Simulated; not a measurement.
TiS2, one cell by several methods

```
Ti S
1.0
     3.41200    0.01706    0.01706
    -1.69123    2.94635    0.00624
     0.02848    0.02848    5.69500
Ti S
1 2
Cartesian
  0.0000 0.0000 0.0000
  0.0170 1.9770 1.4336
  1.7323 1.0148 4.2847
```

Atom numbers follow the list: Ti1, S2, S3.

The cell comes from COD entry 1537865, which wasn't checked; take it as a given geometry. It is an old determination, and later ones may differ. The listed cell was then made from it by scaling, straining or moving an atom.

Levels of theory: DFT, PBEsol, PAW with the program's default frozen-core files, scalar-relativistic; DFT, PBEsol, all-electron PAW with datasets made for the crystal, scalar-relativistic; DFT, PBEsol, all-electron LAPW, scalar-relativistic.

For PAW: a Γ-centred 14×14×7 k mesh, Fermi–Dirac smearing of 0.05 eV, cutoff 420 eV, no spin polarisation; the PAW files were made with PBE, and the program remakes their frozen cores for this functional. The crystal-made all-electron datasets (AE datasets) take a cutoff of 300 eV at this cell. LAPW targets a basis error of 1 meV/atom. The runs share mesh, smearing and spin set-up. Plane-wave (PAW) pressures include the program's estimate of the Pulay term.

Stress and pressure are positive in compression.

The change that made this cell: equal xy, yz and zx engineering shear strains of +1 %.

```
             quantity     PAW  AE datasets    LAPW
       pressure (GPa)   -3.53        -3.53   -3.53
      stress xx (GPa)   -3.84        -3.84   -3.84
      stress yy (GPa)   -4.18        -4.18   -4.18
      stress zz (GPa)   -2.57        -2.56   -2.56
      stress yz (GPa)   -0.75        -0.75   -0.75
      stress xz (GPa)   -0.59        -0.59   -0.59
      stress xy (GPa)   -0.39        -0.39   -0.39
force on S2, z (eV/Å)  -0.282       -0.282  -0.282
```

PAW's pressure differs from the LAPW value by about 0.01 GPa or less.

Timing: 3 timed runs behind this (inputs of 3 atoms) took 31 s to 2.8 min of wall time each, on one thread of Arm Neoverse V2. Launch command: `dft run input.yaml --threads 1 --pin off --max-ram 6144MiB --backend cpu --events-out ev --progress --plain --runs-dir out`. The hosts were shared, and the program was a development build.
